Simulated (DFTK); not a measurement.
Runs of DFTK 0.8.2 on LaBi. Symmetry: Fm-3m, No. 225, cubic system. Conventional cell: a = 6.565 Å, b = 6.565 Å, c = 6.565 Å, α = 90.00°, β = 90.00°, γ = 90.00°. Bi (site symmetry m-3m) has 6 La at 3.28 Å as nearest neighbours. La (site symmetry m-3m) has 6 Bi at 3.28 Å as nearest neighbours. 

```tsv
task	level	potentials or basis	cell	k mesh	cutoff (eV)	SCF solver	mesh quality	gap on the mesh (eV)	pressure (GPa)
band structure	PBE	SPMS 1.0 (PBE)	as given	6 × 6 × 6	816	-	not flagged	none	-
band structure	TASK	in-house norm-conserving set (r2SCAN, scalar relativistic)	as given	4 × 4 × 4	1252	ScfAndersonSolver	coarse	-	8.1
band structure	BJ06	SG15 1.2 (PBE)	as given	4 × 4 × 4	1225	ScfAndersonSolver	coarse	none	-
single point	PBE	dojo.nc.sr.pbe.v0_4_1.standard.upf (PBE)	atoms moved at random, drawn with an rms of 0.05 Å	5 × 5 × 5	1497	-	not flagged	none	2.4
band structure	PBEsol	dojo.nc.sr.pbesol.v0_4_1.standard.upf (PBEsol)	as given	5 × 5 × 5	1497	-	not flagged	none	(a)
```

Alike in all rows: no spin polarisation; smearing fermi-dirac 0.05 eV.

**Question.** Fill in the values left out.

**Answer.** (a) -0.2.

Caveats: some runs use coarse meshes; spin-orbit coupling is left out, which moves the levels of the heavy elements; the potentials were made for another functional, which shifts forces and pressure (some runs); the program leaves the constant c of mgga_x_tb09 at 1, so the potential is Becke-Johnson's (BJ06) and not Tran and Blaha's, with levels but no total energy (some runs).

A k mesh can miss the band edges, and the runs leave out spin-orbit coupling on Bi, La.

A gap of «none» marks a metal or a gap under the smearing width.

Cost: 5 timed runs behind this (inputs of 2 atoms) needed 2.6 to 20 min of wall time each (median 5.1 min), on one thread of AMD EPYC 9R45 (Zen 5) or Intel Xeon Platinum 8488C (Sapphire Rapids). Of these: PBE band structure, 2.6 min; PBEsol band structure, 5.1 min; PBE single point, 18 min; TASK band structure, 20 min. Launch command: `julia --threads=1 run.jl`. This isn't a like-for-like benchmark. The hosts were shared with other jobs.
